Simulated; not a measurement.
# Ti2Ag (I4/mmm): notebook

One crystal, Ti2Ag, is run at these levels: PBEsol; tasks: band structure, phonons, elastic constants.

All numbers are computed with an electronic-structure code; they aren't measurements. Logs are shortened: lines on timing, memory, paths and dates and some standing lists are left out, and cuts for length are marked.

### Step 1. The crystal as given

The structure is tetragonal, space group I4/mmm (No. 139). Conventional cell: a = 2.945 Å, b = 2.945 Å, c = 11.824 Å, α = 90.00°, β = 90.00°, γ = 90.00°. Ag (site symmetry 4/mmm) has 8 Ti at 2.91 Å and 4 Ag at 2.95 Å as nearest neighbours. Ti (site symmetry 4mm) is surrounded by 8 Ti at 2.79 to 2.95 Å and 4 Ag at 2.91 Å.

The cell comes from a database or a generator and needn't be the stable form of this composition.

### Step 2. Band structure, PBEsol, spin-orbit coupling, no magnetisation

input.yaml reads:

```yaml
crystal:
  lattice:
    - [-1.47266412, 1.47266412, 5.91195787]
    - [1.47266412, -1.47266412, 5.91195787]
    - [1.47266412, 1.47266412, -5.91195787]
  atoms:
    - { symbol: Ag, position: [0.0, 0.0, 0.0] }
    - { symbol: Ti, position: [0.67151062, 0.67151062, 0.0] }
    - { symbol: Ti, position: [0.32848938, 0.32848938, 0.0] }
hamiltonian:
  xc: pbesol
  pseudopotentials: { kind: paw_fr }
magnetization:
  noncollinear: true
  spin_orbit: true
kpoints:
  mp_grid: { grid: [13, 13, 13] }
  band_path:
    path:
      - [[0.0, 0.0, 0.0], [-0.5, 0.5, 0.0], [-0.5, 0.5, -0.0310252118], [-0.2655126059, 0.2655126059, -0.2655126059], [0.0, 0.0, 0.0], [0.5, 0.5, -0.5], [0.2655126059, 0.7344873941, -0.7344873941], [0.0, 0.5, -0.5], [-0.25, 0.75, -0.25], [0.0310252118, 0.9689747882, -0.5], [0.5, 0.5, -0.5]]
      - [[-0.5, 0.5, 0.0], [-0.25, 0.75, -0.25]]
    npoints: 14
scf:
  occupations: { method: fermi_dirac, width: 0.05 }
  n_extra_bands: 7
output:
  forces: true
  stress: true
  eigenvalues: true
  fatbands: false
```

Potentials or basis: built-in PAW.

Launch:

```console
$ dft run input.yaml --threads 2 --pin off --max-ram 5632MiB --backend cpu --events-out ev --progress --plain --runs-dir out
```

Log:

```text
Warning: RAYON_NUM_THREADS=2 ignored (pool sized by the plan → 2); use --threads N
basis.fft_grid_basis auto: the FFT boxes are laid along the combinations [[1, 0, 1], [0, 1, 1], [0, 0, 1]] of the cell's own vectors, 2.945, 2.945 and 6.268 Å long. The dense box has 20×20×45 points. Along the cell's own vectors, as sized, it would have 45×45×45, 5.06 times as many. Of the 16 symmetry operations that the crystal satisfies within crystal.symmetry.tolerance (time reversal apart; of a slab, those that keep its plane) the dense box along the cell's own vectors carries 16, and the one as laid loses 12 of those. basis.fft_grid_basis: typed keeps the cell's own vectors: state it where this run's energies or levels are differenced outside the engine with another run's, or held beside a run that keeps those vectors.
scf.n_extra_bands = 7 over 43 filled bands (N_el = 43.0): the run solves 50 bands
Engine: dft, aarch64-unknown-linux-gnu
Pseudopotentials: kind: paw_fr
Pseudopotential: Ag, paw_fr, valence charge 19, recommended cutoff 420 eV (normal), Ag.paw#standard-fr
Pseudopotential: Ti, paw_fr, valence charge 12, recommended cutoff 420 eV (normal), Ti.paw#standard-fr
Functional definition: PBEsol
  exchange = pbesol_x
  correlation = pbesol_c
non-collinear run that drives no moment, with spin-orbit: no starting moment large enough to seed its density (crystal.atoms[].spin), no starting occupations that ask for one, no magnetisation constraint and no magnetic field, so the semilocal B_xc is pinned to zero
Crystal: 3 atoms, lattice volume = 51.286 Å³
Basis set: ecut = 420 eV, 999 PW (Γ), FFT grids on a1+a3, a2+a3, a3, exchange–correlation on 40×40×90 points (8 copies of the dense FFT grid, shifted against one another)
Bands: 50, of which v1, the nominal top of the filled ones, is band 43 counted from 1 (42 counted from 0)
Symmetry: 16 space group operations + 16 with time reversal
Magnetic group: BNS 139.532 (UNI 1192), of the structure as read, at distance tolerance 3.7e-5 Å
k-points: 196 of 2197
Projection manifold: j_resolved (fully-relativistic pseudo-atomic orbitals)
Non-local potential: Ag, projectors of the file, l = 0: 3, l = 1: 4, l = 2: 4, l = 3: 2
Non-local potential: Ti, projectors of the file, l = 0: 3, l = 1: 4, l = 2: 6, l = 3: 2
PAW form: soft (Blöchl's): semilocal exchange-correlation on the pseudo side does not see the compensation charge
PAW frozen core: Ag, regenerated for the run's functional, and the local potential with it (the file was generated under x = pbe(κ = 0.804, μ = 0.2195149727645171), c = pbe(β = 0.06672455060314922))
PAW frozen core: Ti, regenerated for the run's functional, and the local potential with it (the file was generated under x = pbe(κ = 0.804, μ = 0.2195149727645171), c = pbe(β = 0.06672455060314922))
PAW one-centre angular grid: Ag, 590 points (default); XC on 96 Gauss nodes
PAW one-centre angular grid: Ti, 590 points (default); XC on 96 Gauss nodes
Initial density: superposition of atomic densities (chi_scale 0.1, normalization cell, long waves kept (reshape's long-wave potential 0.03 eV rms))
Initial wavefunctions: pseudopotential atomic-orbital guess
Functional: x = pbesol(κ = 0.804, μ = 0.12345679012345678), c = pbesol(β = 0.046)
SCF iter   1: F=—  HF=-12485.122063 eV  |F-HF|=—  |Δ(HF+E_count)|=         —  Δρ=4.69e-1  dr2=2.93e2  dr2_m=0.00e0 (ungated)  ethr=3.10e-3  |M|=0.00e0 ∫|m|=0.00e0 μB  |m|>n=0.0e0 m-floor=0.0e0 τ_xc=0.0e0  β_m=0.30  ⟨swp⟩=5.4  Hψ=21343  notcnv=0
preconditioner: auto → Kerker (q_TF=auto, 2.649 Å⁻¹)  [metal: Δε(μ)=0.005 eV  Ē_g=2.786 eV  σ=0.050 eV  W_gap=0.03  n_scr=12 (ndim 8)  ℏωp=22.6 eV  f_vac=0.000  D(μ)=5.02/eV (n_scr^D=50)]
spin=Noncollinear: Kerker preconditioning applied to the charge; magnetization (m_x, m_y, m_z) channels mix plain (no charge-response kernel on spin).
SCF iter   2: F=—  HF=-12475.204817 eV  |F-HF|=—  |Δ(HF+E_count)|=    9.92e0  Δρ=1.38e-1  dr2=9.05e0  dr2_m=0.00e0 (ungated)  ethr=3.10e-3  |M|=0.00e0 ∫|m|=0.00e0 μB  |m|>n=0.0e0 m-floor=0.0e0 τ_xc=0.0e0  β_m=0.28  ⟨swp⟩=4.5  Hψ=14391  notcnv=0  defer=38
SCF iter   3: F=—  HF=-12473.858799 eV  |F-HF|=—  |Δ(HF+E_count)|=    1.35e0  Δρ=8.26e-2  dr2=4.21e0  dr2_m=0.00e0 (ungated)  ethr=3.10e-3  |M|=0.00e0 ∫|m|=0.00e0 μB  |m|>n=0.0e0 m-floor=0.0e0 τ_xc=0.0e0  β_m=0.64  ⟨swp⟩=3.0  Hψ=10956  notcnv=0
SCF iter   4: F=—  HF=-12473.119197 eV  |F-HF|=—  |Δ(HF+E_count)|=   7.40e-1  Δρ=4.46e-2  dr2=2.76e0  dr2_m=0.00e0 (ungated)  ethr=3.10e-3  |M|=0.00e0 ∫|m|=0.00e0 μB  |m|>n=0.0e0 m-floor=0.0e0 τ_xc=0.0e0  β_m=0.72  ⟨swp⟩=3.5  Hψ=11347  notcnv=0  defer=2
SCF iter   5: F=—  HF=-12472.837607 eV  |F-HF|=—  |Δ(HF+E_count)|=   2.82e-1  Δρ=2.38e-2  dr2=7.62e-1  dr2_m=0.00e0 (ungated)  ethr=3.10e-3  |M|=0.00e0 ∫|m|=0.00e0 μB  |m|>n=0.0e0 m-floor=0.0e0 τ_xc=0.0e0  β_m=0.64  ⟨swp⟩=2.5  Hψ=6644  notcnv=0  defer=10
SCF iter   6: F=—  HF=-12472.776685 eV  |F-HF|=—  |Δ(HF+E_count)|=   6.09e-2  Δρ=1.60e-2  dr2=3.12e-1  dr2_m=0.00e0 (ungated)  ethr=1.77e-3  |M|=0.00e0 ∫|m|=0.00e0 μB  |m|>n=0.0e0 m-floor=0.0e0 τ_xc=0.0e0  β_m=0.70  ⟨swp⟩=1.5  Hψ=5137  notcnv=0  defer=10
SCF iter   7: F=—  HF=-12472.741558 eV  |F-HF|=—  |Δ(HF+E_count)|=   3.51e-2  Δρ=7.48e-3  dr2=6.95e-2  dr2_m=0.00e0 (ungated)  ethr=7.26e-4  |M|=0.00e0 ∫|m|=0.00e0 μB  |m|>n=0.0e0 m-floor=0.0e0 τ_xc=0.0e0  β_m=0.73  ⟨swp⟩=2.1  Hψ=6486  notcnv=0  defer=8
SCF iter   8: F=—  HF=-12472.733273 eV  |F-HF|=—  |Δ(HF+E_count)|=   8.28e-3  Δρ=3.16e-3  dr2=1.24e-2  dr2_m=0.00e0 (ungated)  ethr=1.62e-4  |M|=0.00e0 ∫|m|=0.00e0 μB  |m|>n=0.0e0 m-floor=0.0e0 τ_xc=0.0e0  β_m=0.87  ⟨swp⟩=1.8  Hψ=5702  notcnv=0  defer=6
SCF iter   9: F=—  HF=-12472.731391 eV  |F-HF|=—  |Δ(HF+E_count)|=   1.88e-3  Δρ=3.44e-4  dr2=1.81e-4  dr2_m=0.00e0 (ungated)  ethr=2.88e-5  |M|=0.00e0 ∫|m|=0.00e0 μB  |m|>n=0.0e0 m-floor=0.0e0 τ_xc=0.0e0  β_m=0.93  ⟨swp⟩=2.1  Hψ=6741  notcnv=0  defer=6
SCF iter  10: F=—  HF=-12472.731372 eV  |F-HF|=—  |Δ(HF+E_count)|=   1.90e-5  Δρ=9.03e-5  dr2=6.41e-6  dr2_m=0.00e0 (ungated)  ethr=4.20e-7  |M|=0.00e0 ∫|m|=0.00e0 μB  |m|>n=0.0e0 m-floor=0.0e0 τ_xc=0.0e0  β_m=0.97  ⟨swp⟩=2.0  Hψ=6228  notcnv=0  defer=6
SCF iter  11: F=—  HF=-12472.731364 eV  |F-HF|=—  |Δ(HF+E_count)|=   8.21e-6  Δρ=1.77e-5  dr2=2.29e-7  dr2_m=0.00e0 (ungated)  ethr=1.49e-8  |M|=0.00e0 ∫|m|=0.00e0 μB  |m|>n=0.0e0 m-floor=0.0e0 τ_xc=0.0e0  β_m=0.98  ⟨swp⟩=2.0  Hψ=6766  notcnv=0  defer=6
SCF iter  12: F=-12472.731364 eV  HF=-12472.731364 eV  |F-HF|=8.35e-9  |Δ(HF+E_count)|=   4.02e-8  Δρ=3.86e-6  dr2=1.16e-8  dr2_m=0.00e0 (ungated)  ethr=2.33e-10  |M|=0.00e0 ∫|m|=0.00e0 μB  |m|>n=0.0e0 m-floor=0.0e0 τ_xc=0.0e0  ⟨swp⟩=6.6  Hψ=19839  notcnv=0
SCF 1 converged in 12 iterations: F = -12472.731364 eV  dr2 = 1.16e-8
NSCF: frozen V_eff on 156 k-points
SCF converged after 12 iterations
Magnetization: |M| = 0.0000 μB,  M = (+0.0000, +0.0000, +0.0000) μB
Absolute magnetization: 0.0000 μB (∫|m|)
  site 0: m = (+0.0000, +0.0000, +0.0000) μB, |m| = 0.0000 μB  (R = 1.20 Å)
  site 1: m = (+0.0000, +0.0000, +0.0000) μB, |m| = 0.0000 μB  (R = 1.15 Å)
  site 2: m = (+0.0000, +0.0000, +0.0000) μB, |m| = 0.0000 μB  (R = 1.15 Å)
Free energy (F): -12472.731364 eV
Harris-Foulkes:  -12472.731364 eV  (|F-HF|=8.35e-9)
Internal energy: -12472.714603 eV  (E = F + TS)
E sigma→0 (E₀):  -12472.722984 eV
Entropy (-TS):   -0.016761 eV (-5.587 meV/atom)
Fermi energy:    14.883276 eV
--- Per-component energies (eV) ---
  E_band       = -572.508019
  E_kinetic    = 1070.299125
  E_local      = -4089.018180  (includes V_loc(G=0)·N_el)
  E_nonlocal   = 97.032619
  E_hartree    = 1787.645457
  E_xc         = -377.743535
  E_vxc        = -478.256449  (∫ρ·V_xc dr)
  E_paw        = -5878.699093  (= ΣΔE_a)
  E_vpaw       = -747.858458  (= ΣTr[D̂ρ^β])
  E_aug_tail   = 0.000533  (compensation charges beyond the density's cutoff)
  E_ewald      = -5082.836196
  E_core_change = 0.604667  (= ΣΔE_core)
  E_smearing   = -0.016761  (= −TS)
  E_closure    = 0.000000  (closes the sum)
  Σ components = -12472.731364   (vs F -12472.731364, Δ=0.00e0)
--- Forces (eV/Å), atoms counted from 1 ---
  atom   1  Ag    -0.00000000     0.00000000    -0.00000000
  atom   2  Ti     0.00000000    -0.00000000    -0.00771914
  atom   3  Ti    -0.00000000    -0.00000000     0.00771914
  max |Σ_I F_I| component: 1.39e-17 eV/Å
--- Stress (GPa, compression-positive) ---
       -3.601456      -0.000000       0.000000
       -0.000000      -3.601456       0.000000
        0.000000       0.000000      -3.185944
  P = ⅓ Tr σ = -3.4630 GPa (-34.630 kbar)
--- Band table (eV; the first three rows and the last of 196) ---
  k-point 0: bands = ["-77.5936", "-77.5936", "-44.6207", "-44.6207", "-41.8700", "-41.8700", "-41.7401", "-41.7401", "-39.4874", "-39.4874", "-39.4673", "-39.4673", "-18.6513", "-18.6513", "-18.3737", "-18.3737", "-18.0352", "-18.0352", "-17.8775", "-17.8775", "-17.7286", "-17.7286", "-17.6762", "-17.6762", "7.7375", "7.7375", "8.7920", "8.7920", "9.0125", "9.0125", "10.2550", "10.2550", "10.4138", "10.4138", "10.9346", "10.9346", "11.7128", "11.7128", "13.2847", "13.2847", "13.3760", "13.3760", "15.2029", "15.2029", "15.6304", "15.6304", "16.0510", "16.0510", "16.0790", "16.0790"]
  k-point 1: bands = ["-77.5931", "-77.5931", "-44.6224", "-44.6224", "-41.8623", "-41.8623", "-41.7396", "-41.7396", "-39.4884", "-39.4884", "-39.4714", "-39.4714", "-18.6520", "-18.6520", "-18.3970", "-18.3970", "-18.0319", "-18.0319", "-17.8960", "-17.8960", "-17.7313", "-17.7313", "-17.6946", "-17.6946", "7.9815", "7.9815", "8.8834", "8.8834", "9.1093", "9.1093", "10.1684", "10.1684", "10.3233", "10.3233", "10.8415", "10.8415", "11.9688", "11.9688", "13.3678", "13.3678", "13.4030", "13.4030", "15.2564", "15.2564", "15.3411", "15.3411", "15.9960", "15.9960", "16.5399", "16.5399"]
  k-point 2: bands = ["-77.5918", "-77.5918", "-44.6271", "-44.6271", "-41.8408", "-41.8408", "-41.7383", "-41.7383", "-39.4910", "-39.4910", "-39.4825", "-39.4825", "-18.6553", "-18.6553", "-18.4553", "-18.4553", "-18.0322", "-18.0322", "-17.9361", "-17.9361", "-17.7630", "-17.7630", "-17.7256", "-17.7256", "8.6634", "8.6634", "9.1492", "9.1492", "9.3297", "9.3297", "9.9756", "9.9756", "10.1379", "10.1379", "10.6064", "10.6064", "12.5983", "12.5983", "13.3696", "13.3696", "13.6989", "13.6989", "15.1979", "15.1979", "15.3938", "15.3938", "15.8677", "15.8677", "16.2017", "16.2017"]
  k-point 195: bands = ["-77.5934", "-77.5934", "-44.6216", "-44.6216", "-41.8664", "-41.8664", "-41.7395", "-41.7395", "-39.4880", "-39.4880", "-39.4692", "-39.4692", "-18.6477", "-18.6477", "-18.3892", "-18.3892", "-18.0291", "-18.0291", "-17.8867", "-17.8867", "-17.7356", "-17.7356", "-17.6852", "-17.6852", "8.3766", "8.3766", "8.8302", "8.8302", "9.3886", "9.3886", "9.7291", "9.7291", "10.3152", "10.3152", "10.4558", "10.4558", "10.8945", "10.8945", "13.4704", "13.4704", "13.7514", "13.7514", "15.0910", "15.0910", "15.7913", "15.7913", "15.8454", "15.8454", "16.6252", "16.6252"]
```

Run time: 1.9 min. Hardware: 2 threads of Arm Neoverse V1, shared host; peak memory 1 GiB.

Results:

* Free energy: -12472.7314 eV
* Pressure: -3.5 GPa
* Largest force: 0.008 eV/Å
* Band gap on the k mesh: none (metal or under the smearing width)

Forces on the atoms (eV/Å):
```
Ag   0.000  0.000  0.000
Ti   0.000  0.000 -0.008
Ti   0.000  0.000  0.008
```

Levels at the corners of the path, in eV from the Fermi level:
```csv
point,band 41,band 42,band 43,band 44,band 45,band 46,band 47,band 48
Γ,-1.51,-1.51,0.32,0.32,0.75,0.75,1.17,1.17
X,-0.86,-0.86,-0.17,-0.17,1.81,1.81,2.30,2.30
Y,-0.87,-0.87,-0.28,-0.28,1.74,1.74,2.28,2.28
S,-0.61,-0.61,-0.54,-0.54,0.40,0.40,0.60,0.60
Γ,-1.51,-1.51,0.32,0.32,0.75,0.75,1.17,1.17
Z,-1.18,-1.18,0.16,0.16,0.92,0.92,0.95,0.95
S1,-0.61,-0.61,-0.54,-0.54,0.40,0.40,0.60,0.60
N,-0.96,-0.96,-0.03,-0.03,0.45,0.45,0.47,0.47
P,-1.27,-1.27,0.61,0.61,0.68,0.68,2.36,2.36
Y1,-0.87,-0.87,-0.28,-0.28,1.74,1.74,2.28,2.28
Z,-1.18,-1.18,0.16,0.16,0.92,0.92,0.95,0.95
X,-0.86,-0.86,-0.17,-0.17,1.81,1.81,2.30,2.30
P,-1.27,-1.27,0.61,0.61,0.68,0.68,2.36,2.36
```

Caveat: the PAW data sets come from PBE, with cores solved anew for the run's functional, which leaves a small shift of forces and pressure.

(Continued in part 2 of 2.)
